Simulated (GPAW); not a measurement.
# PtS2 (P-3m1) in GPAW: settings compared

One crystal, PtS2, is run at these levels: PBEsol+D3(BJ)+ATM, PBEsol+D4; tasks: relaxation of cell and atoms.

Program: GPAW 26.7.0. These are calculated values, not measurements. Logs are shortened: lines on timing, memory, paths and dates and some standing lists are left out, and cuts for length are marked. The log counts tension as positive stress, the text compression.

**1. Starting point**

Symmetry: P-3m1, No. 164, trigonal system. Conventional cell: a = 3.543 Å, b = 3.543 Å, c = 5.039 Å, α = 90.00°, β = 90.00°, γ = 120.00°. Pt (site symmetry -3m) is surrounded by 6 S at 2.34 Å. S (site symmetry 3m) has 3 Pt at 2.34 Å as nearest neighbours.

**2. Relaxation of cell and atoms, PBEsol+D3(BJ)+ATM**

run.py

```python
from ase import Atoms
from ase.calculators.mixing import SumCalculator
from ase.filters import FrechetCellFilter
from ase.io import write
from ase.optimize import BFGS
from dftd3.ase import DFTD3
from gpaw import GPAW, PW, setup_paths

setup_paths.insert(0, '.')

atoms = Atoms(['Pt', 'S', 'S'],
              cell=[[3.5432, 0.0, 0.0],
                    [-1.7716, 3.0685012107, 0.0],
                    [0.0, 0.0, 5.0388]],
              scaled_positions=[[0.0, 0.0, 0.0],
                                [0.6666666667, 0.3333333333, 0.773],
                                [0.3333333333, 0.6666666667, 0.227]],
              pbc=True)

calc = GPAW(mode=PW(600),
            xc='PBEsol',
            kpts={'size': (6, 6, 4), 'gamma': True},
            occupations={'name': 'fermi-dirac', 'width': 0.05},
            nbands=26,
            convergence={'density': 1e-05, 'forces': 0.0001},
            maxiter=150,
            txt='gpaw.txt')
atoms.calc = SumCalculator([calc, DFTD3(damping='d3bj', params_tweaks=dict(method='pbesol', atm=True))])
opt = BFGS(FrechetCellFilter(atoms), trajectory='relax.traj', logfile='-')
done = opt.run(fmax=0.02, steps=60)
calc.write('gs.gpw')
write('result.traj', atoms)
print('Converged:', done)
print('Cell:', atoms.cell.cellpar().round(4))
print('Volume:', round(atoms.get_volume(), 4))
print(atoms.get_scaled_positions().round(5))
```

Potentials or basis: PAW data sets generated in the run's folder for this functional, pw.

Started as:

```sh
> gpaw-setup -f PBEsol Pt S
> OMP_NUM_THREADS=1 python run.py
```

gpaw.txt:

```text
__  _  _
 | _ |_)|_||  |
 |__||  | ||/\| - 26.7.0

Input parameters:
  mode=PW(ecut=600.0),
  convergence={'density': 1e-05, 'forces': 0.0001},
  kpts=MonkhorstPack(size=(6, 6, 4), gamma=True),
  maxiter=150,
  nbands=26,
  occupations=Occupations(name='fermi-dirac', width=0.05),
  xc=XC(name='PBEsol')

Diagonalizing LCAO Hamiltonian
Converting LCAO to pw mode

            S

         S

       Pt

Atoms  # Å, Bohr magnetons
|   | symbol |         x |        y |        z |    initial magnetic moments |
|---|--------|-----------|----------|----------|-----------------------------|
| 0 |     Pt |  0.000000 | 0.000000 | 0.000000 | ( 0.0000,  0.0000,  0.0000) |
| 1 |      S |  1.771600 | 1.022834 | 3.894992 | ( 0.0000,  0.0000,  0.0000) |
| 2 |      S | -0.000000 | 2.045667 | 1.143808 | ( 0.0000,  0.0000,  0.0000) |

Unit cell  # Å
| periodic |         x |        y |        z |  lengths |     angles |
|----------|-----------|----------|----------|----------|------------|
|      yes |  3.543200 | 0.000000 | 0.000000 | 3.543200 |  90.000000 |
|      yes | -1.771600 | 3.068501 | 0.000000 | 3.543200 |  90.000000 |
|      yes |  0.000000 | 0.000000 | 5.038800 | 5.038800 | 120.000000 |

Number of symmetries: 12
Symmetry operations  # r_c * U_cc + t_c -> r_c
|    | kind |            matrix            |
|----|------|------------------------------|
|  0 |  σ   |  1, 1, 0,  0,-1, 0,  0, 0, 1 |
|  1 |  S6  |  1, 1, 0, -1, 0, 0,  0, 0,-1 |
|  2 |  E   |  1, 0, 0,  0, 1, 0,  0, 0, 1 |
|  3 |  C2  |  1, 0, 0, -1,-1, 0,  0, 0,-1 |
|  4 |  C2  |  0, 1, 0,  1, 0, 0,  0, 0,-1 |
|  5 |  C3  |  0, 1, 0, -1,-1, 0,  0, 0, 1 |
|  6 |  S6  |  0,-1, 0,  1, 1, 0,  0, 0,-1 |
|  7 |  σ   |  0,-1, 0, -1, 0, 0,  0, 0, 1 |
|  8 |  σ   | -1, 0, 0,  1, 1, 0,  0, 0, 1 |
[... 222 lines left out ...]
       Pt

Atoms  # Å, Bohr magnetons
|   | symbol |         x |        y |         z |    initial magnetic moments |
|---|--------|-----------|----------|-----------|-----------------------------|
| 0 |     Pt | -0.000000 | 0.000000 | -0.000000 | ( 0.0000,  0.0000,  0.0000) |
| 1 |      S |  1.775413 | 1.025035 |  3.887566 | ( 0.0000,  0.0000,  0.0000) |
| 2 |      S | -0.000000 | 2.050071 |  1.159864 | ( 0.0000,  0.0000,  0.0000) |

Unit cell  # Å
| periodic |         x |         y |         z |  lengths |     angles |
|----------|-----------|-----------|-----------|----------|------------|
|      yes |  3.550827 |  0.000000 |  0.000000 | 3.550827 |  90.000000 |
|      yes | -1.775413 |  3.075106 | -0.000000 | 3.550827 |  90.000000 |
|      yes |  0.000000 | -0.000000 |  5.047430 | 5.047430 | 120.000000 |
[... 151 lines left out ...]
SCF iterations
|iter     | |      energy | eigst |  dens |force |
|---------|-|-------------|-------|-------|------|
|iter:   1| |  -17.370502 | -1.37 |       |      |
|iter:   2| |  -17.324010 | -3.74 | -1.61 |      |
|iter:   3| |  -17.208191 | -2.54 | -1.70 |      |
|iter:   4| |  -17.205993 | -3.93 | -2.47 |      |
|iter:   5| |  -17.205962c| -5.65 | -2.93 |      |
|iter:   6| |  -17.205973c| -5.75 | -3.18 |      |
|iter:   7| |  -17.205974c| -6.77 | -3.79 |      |
|iter:   8| |  -17.205975c| -7.95c| -4.54 |      |
|iter:   9| |  -17.205975c| -8.30c| -5.16c|      |
|iter:  10| |  -17.205975c| -8.89c| -5.77c|-3.96 |
|iter:  11| |  -17.205975c| -9.45c| -6.55c|-6.04c|

Converged in 11 steps
Energy contributions relative to reference atoms: (reference = -521915.989661)

Energy contributions:
  Kinetic:           4.639613
  Coulomb:          -6.457195
  Zero:             -0.344208
  External:          0.000000
  Xc:              -15.044173
  Entropy:          -0.000022
  Spinorbit:         0.000000
  ----------------------------
  Free energy:     -17.205985
  Extrapolated:    -17.205975
[... 471 lines left out ...]
SCF iterations
|iter     | |      energy | eigst |  dens |force |
|---------|-|-------------|-------|-------|------|
|iter:   1| |  -17.312544 | -1.73 |       |      |
|iter:   2| |  -17.290058 | -4.16 | -1.78 |      |
|iter:   3| |  -17.241847 | -3.06 | -1.86 |      |
|iter:   4| |  -17.240311 | -4.21 | -2.58 |      |
|iter:   5| |  -17.240239c| -5.69 | -3.09 |      |
|iter:   6| |  -17.240237c| -5.91 | -3.36 |      |
|iter:   7| |  -17.240238c| -7.50c| -4.13 |      |
|iter:   8| |  -17.240238c| -7.42c| -4.57 |      |
|iter:   9| |  -17.240238c| -7.97c| -5.37c|      |
|iter:  10| |  -17.240238c| -8.45c| -5.85c|-3.81 |
|iter:  11| |  -17.240238c| -8.96c| -6.44c|-4.53c|

Converged in 11 steps
Energy contributions relative to reference atoms: (reference = -521915.989661)

Energy contributions:
  Kinetic:          -0.945880
  Coulomb:          -1.851945
  Zero:             -0.323978
  External:          0.000000
  Xc:              -14.118403
  Entropy:          -0.000061
  Spinorbit:         0.000000
  ----------------------------
  Free energy:     -17.240268
  Extrapolated:    -17.240238
[... 55 lines left out ...]
       Pt

Atoms  # Å, Bohr magnetons
|   | symbol |         x |        y |        z |    initial magnetic moments |
|---|--------|-----------|----------|----------|-----------------------------|
| 0 |     Pt | -0.000000 | 0.000000 | 0.000000 | ( 0.0000,  0.0000,  0.0000) |
| 1 |      S |  1.768730 | 1.021177 | 3.788599 | ( 0.0000,  0.0000,  0.0000) |
| 2 |      S | -0.000000 | 2.042353 | 1.228935 | ( 0.0000,  0.0000,  0.0000) |

Unit cell  # Å
| periodic |         x |         y |         z |  lengths |     angles |
|----------|-----------|-----------|-----------|----------|------------|
|      yes |  3.537459 |  0.000000 |  0.000000 | 3.537459 |  90.000000 |
|      yes | -1.768730 |  3.063530 | -0.000000 | 3.537459 |  90.000000 |
|      yes |  0.000000 | -0.000000 |  5.017534 | 5.017534 | 120.000000 |
[... 235 lines left out ...]
       Pt

Atoms  # Å, Bohr magnetons
|   | symbol |         x |        y |        z |    initial magnetic moments |
|---|--------|-----------|----------|----------|-----------------------------|
| 0 |     Pt | -0.000000 | 0.000000 | 0.000000 | ( 0.0000,  0.0000,  0.0000) |
| 1 |      S |  1.758426 | 1.015228 | 3.733441 | ( 0.0000,  0.0000,  0.0000) |
| 2 |      S | -0.000000 | 2.030455 | 1.242529 | ( 0.0000,  0.0000,  0.0000) |

Unit cell  # Å
| periodic |         x |         y |         z |  lengths |     angles |
|----------|-----------|-----------|-----------|----------|------------|
|      yes |  3.516851 |  0.000000 |  0.000000 | 3.516851 |  90.000000 |
|      yes | -1.758426 |  3.045683 | -0.000000 | 3.516851 |  90.000000 |
|      yes |  0.000000 | -0.000000 |  4.975969 | 4.975969 | 120.000000 |
[... 235 lines left out ...]
       Pt

Atoms  # Å, Bohr magnetons
|   | symbol |         x |        y |        z |    initial magnetic moments |
|---|--------|-----------|----------|----------|-----------------------------|
| 0 |     Pt | -0.000000 | 0.000000 | 0.000000 | ( 0.0000,  0.0000,  0.0000) |
| 1 |      S |  1.750688 | 1.010760 | 3.689505 | ( 0.0000,  0.0000,  0.0000) |
| 2 |      S | -0.000000 | 2.021521 | 1.243908 | ( 0.0000,  0.0000,  0.0000) |

Unit cell  # Å
| periodic |         x |         y |         z |  lengths |     angles |
|----------|-----------|-----------|-----------|----------|------------|
|      yes |  3.501377 |  0.000000 |  0.000000 | 3.501377 |  90.000000 |
|      yes | -1.750688 |  3.032281 | -0.000000 | 3.501377 |  90.000000 |
|      yes |  0.000000 | -0.000000 |  4.933413 | 4.933413 | 120.000000 |
[... 235 lines left out ...]
       Pt

Atoms  # Å, Bohr magnetons
|   | symbol |         x |        y |        z |    initial magnetic moments |
|---|--------|-----------|----------|----------|-----------------------------|
| 0 |     Pt | -0.000000 | 0.000000 | 0.000000 | ( 0.0000,  0.0000,  0.0000) |
| 1 |      S |  1.748406 | 1.009442 | 3.662614 | ( 0.0000,  0.0000,  0.0000) |
| 2 |      S | -0.000000 | 2.018885 | 1.238321 | ( 0.0000,  0.0000,  0.0000) |

Unit cell  # Å
| periodic |         x |         y |         z |  lengths |     angles |
|----------|-----------|-----------|-----------|----------|------------|
|      yes |  3.496811 |  0.000000 |  0.000000 | 3.496811 |  90.000000 |
|      yes | -1.748406 |  3.028327 | -0.000000 | 3.496811 |  90.000000 |
|      yes |  0.000000 | -0.000000 |  4.900935 | 4.900935 | 120.000000 |
[... 942 lines left out ...]
|          9 |         5.057 |     2.000 |
|         10 |         7.020 |     2.000 |
[... 8 lines left out ...]
|         19 |        16.736 |     0.000 |
|         20 |        21.778 |     0.000 |
|        ... |               |           |
|         25 |        22.733 |     0.000 |

No gap
No difference between direct/indirect transitions

Stress tensor  # eV/Ang^3
|         x |         y |         z |
|-----------|-----------|-----------|
| -0.051434 |  0.000000 |  0.000000 |
|  0.000000 | -0.051434 | -0.000000 |
|  0.000000 | -0.000000 | -0.037655 |
[... 180 lines left out ...]
SCF iterations
|iter     | |      energy | eigst |  dens |force |
|---------|-|-------------|-------|-------|------|
|iter:   1| |  -17.317995 | -0.94 |       |      |
|iter:   2| |  -17.283349 | -3.52 | -1.65 |      |
|iter:   3| |  -17.195753 | -2.77 | -1.72 |      |
|iter:   4| |  -17.193058 | -3.97 | -2.32 |      |
|iter:   5| |  -17.192712c| -5.24 | -2.65 |      |
|iter:   6| |  -17.192693c| -5.59 | -2.94 |      |
|iter:   7| |  -17.192693c| -7.27 | -3.80 |      |
|iter:   8| |  -17.192695c| -8.01c| -4.15 |      |
|iter:   9| |  -17.192695c| -8.81c| -5.39c|      |
|iter:  10| |  -17.192695c| -9.64c| -5.97c|-3.69 |
|iter:  11| |  -17.192695c|-10.11c| -6.63c|-5.05c|

Converged in 11 steps
Energy contributions relative to reference atoms: (reference = -521915.989661)

Energy contributions:
  Kinetic:           5.318736
  Coulomb:          -6.309064
  Zero:             -0.341310
  External:          0.000000
  Xc:              -15.857812
  Entropy:          -0.006489
  Spinorbit:         0.000000
  ----------------------------
  Free energy:     -17.195940
  Extrapolated:    -17.192695
[... 13 lines left out ...]
|          9 |         5.102 |     2.000 |
|         10 |         7.057 |     2.000 |
[... 8 lines left out ...]
|         19 |        16.673 |     0.000 |
|         20 |        21.634 |     0.000 |
|        ... |               |           |
|         25 |        22.741 |     0.000 |

No gap
No difference between direct/indirect transitions

Stress tensor  # eV/Ang^3
|         x |         y |         z |
|-----------|-----------|-----------|
| -0.035859 |  0.000000 |  0.000000 |
|  0.000000 | -0.035859 | -0.000000 |
|  0.000000 | -0.000000 | -0.034189 |
[... 221 lines left out ...]
|          9 |         5.017 |     2.000 |
|         10 |         6.906 |     2.000 |
[... 8 lines left out ...]
|         19 |        16.532 |     0.000 |
|         20 |        21.458 |     0.000 |
|        ... |               |           |
|         25 |        22.524 |     0.000 |

No gap
No difference between direct/indirect transitions

Stress tensor  # eV/Ang^3
|         x |         y |         z |
|-----------|-----------|-----------|
| -0.021521 |  0.000000 |  0.000000 |
|  0.000000 | -0.021521 | -0.000000 |
|  0.000000 | -0.000000 | -0.023338 |
[... 180 lines left out ...]
SCF iterations
|iter     | |      energy | eigst |  dens |force |
|---------|-|-------------|-------|-------|------|
|iter:   1| |  -17.249949 | -1.97 |       |      |
|iter:   2| |  -17.236758 | -4.42 | -1.88 |      |
|iter:   3| |  -17.207259 | -3.32 | -1.97 |      |
|iter:   4| |  -17.206205 | -4.41 | -2.64 |      |
|iter:   5| |  -17.206080c| -5.79 | -3.14 |      |
|iter:   6| |  -17.206083c| -6.04 | -3.43 |      |
|iter:   7| |  -17.206082c| -7.61c| -4.21 |      |
|iter:   8| |  -17.206084c| -8.22c| -4.61 |      |
|iter:   9| |  -17.206084c| -8.80c| -5.38c|      |
|iter:  10| |  -17.206084c| -9.09c| -5.88c|-3.94 |
|iter:  11| |  -17.206084c| -9.70c| -6.66c|-5.02c|

Converged in 11 steps
Energy contributions relative to reference atoms: (reference = -521915.989661)

Energy contributions:
  Kinetic:           2.503172
  Coulomb:          -3.985912
  Zero:             -0.331631
  External:          0.000000
  Xc:              -15.388184
  Entropy:          -0.007058
  Spinorbit:         0.000000
  ----------------------------
  Free energy:     -17.209613
  Extrapolated:    -17.206084
[... 13 lines left out ...]
|          9 |         5.060 |     2.000 |
|         10 |         6.922 |     2.000 |
[... 8 lines left out ...]
|         19 |        16.566 |     0.000 |
|         20 |        21.505 |     0.000 |
|        ... |               |           |
|         25 |        22.562 |     0.000 |

No gap
No difference between direct/indirect transitions

Stress tensor  # eV/Ang^3
|         x |         y |         z |
|-----------|-----------|-----------|
| -0.020611 |  0.000000 |  0.000000 |
|  0.000000 | -0.020611 | -0.000000 |
|  0.000000 | -0.000000 | -0.021421 |

Forces  # eV/Ang
|        x |        y |        z |
|----------|----------|----------|
| -0.00000 |  0.00000 |  0.00000 |  # Pt   0
|  0.00000 | -0.00000 |  0.00283 |  # S    1
| -0.00000 |  0.00000 | -0.00283 |  # S    2

# Writing to gs.gpw (mode='')
```

It took 4.6 min on 1 thread of Arm Neoverse V2, shared host; peak memory 0.31 GiB.

Results:

```yaml
Free_energy: -18.3084 eV
Relaxed_volume: 16.30 Å³/atom
Relaxed_cell: a = 3.565 Å, b = 3.565 Å, c = 4.445 Å, α = 90.00°, β = 90.00°, γ = 120.00°
Space_group_after_relaxing_to_0.05_Å: P-3m1 (No. 164)
Energy_gained_by_relaxing: 50.3 meV/atom
Ionic_steps: 14
Pressure_after_relaxing: 0.0 GPa
Band_gap_on_the_k_mesh: none (metal or under the smearing width)
Dispersion_energy_per_atom: -0.366 eV
```

Stress tensor (GPa, compression positive):
```
-0.02  0.00  0.00
 0.00 -0.02  0.00
 0.00  0.00  0.07
```

Step by step:
```
step  energy change (eV)  largest force (eV/Å)  pressure (GPa)  volume (Å³)
   1              0.0000                0.9851            3.69        54.78
   2             -0.0293                0.6985            1.50        55.11
   3             -0.0552                0.1915           -2.07        55.54
   4             -0.0594                0.1100           -2.43        55.41
   5             -0.0754                0.1245           -2.71        54.38
   6             -0.0843                0.1688           -1.75        53.30
   7             -0.0901                0.0911           -0.21        52.38
   8             -0.0941                0.0076            0.83        51.90
   9             -0.1016                0.1535            2.13        51.20
  10             -0.1157                0.3232            3.54        50.02
  11             -0.1339                0.3929            4.12        48.52
  12             -0.1451                0.2712            2.28        48.55
  13             -0.1507                0.0744            0.22        49.01
  14             -0.1510                0.0010            0.01        48.91
```

Final structure:
```
CELL_PARAMETERS angstrom
3.56457 0.00000 0.00000
-1.78228 3.08701 0.00000
0.00000 0.00000 4.44472
ATOMIC_POSITIONS crystal
Pt 0.00000 0.00000 0.00000
S 0.66667 0.33333 0.73241
S 0.33333 0.66667 0.26759
```

Caveat: the real-space grid changes only in steps as the cell moves; pairwise dispersion overbinds metals, which lowers pressure and volume.

(Continued in part 2 of 2.)
